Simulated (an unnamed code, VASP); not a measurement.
## Two plane-wave programs on Li

```
Li
1.0
    -1.77303    1.77303    1.77303
     1.77303   -1.77303    1.77303
     1.77303    1.77303   -1.77303
Li
1
Cartesian
  0.0000 0.0000 0.0000
```

Change from the starting cell: volume scaled by 1.04, PAW files.

Alike in both runs: task electric field gradients; functional PBEsol; k mesh 15 × 15 × 15; occupations fermi-dirac, width 0.08 eV; no spin polarisation.

|  | VASP | unnamed code |
| --- | --- | --- |
| version | VASP 6.6.1 | unnamed code |
| potentials or method | VASP PAW PBE potentials, release 64 (Li_sv) | PAW with the unnamed code's default frozen-core files, scalar-relativistic |
| plane-wave cutoff (eV) | 520 | 420 |
| valence electrons in the cell | 3 | 3 |

|  | VASP | unnamed code | unnamed code less VASP |
| --- | --- | --- | --- |
| Vzz of the field gradient on the site that differs most (V/Å²) | 0.0 | 0.0 | 0.00 |

How long it took:

- unnamed code: 1.3 s of wall time on 1 thread of an Arm Neoverse V2, started by `dft run input.yaml --threads 1 --pin off --max-ram 3072MiB --backend cpu --events-out ev --progress --plain --runs-dir out`.

Each run was timed once on a shared host, so it is rough. A run may also have computed things that aren't shown. The unnamed code was a development build.
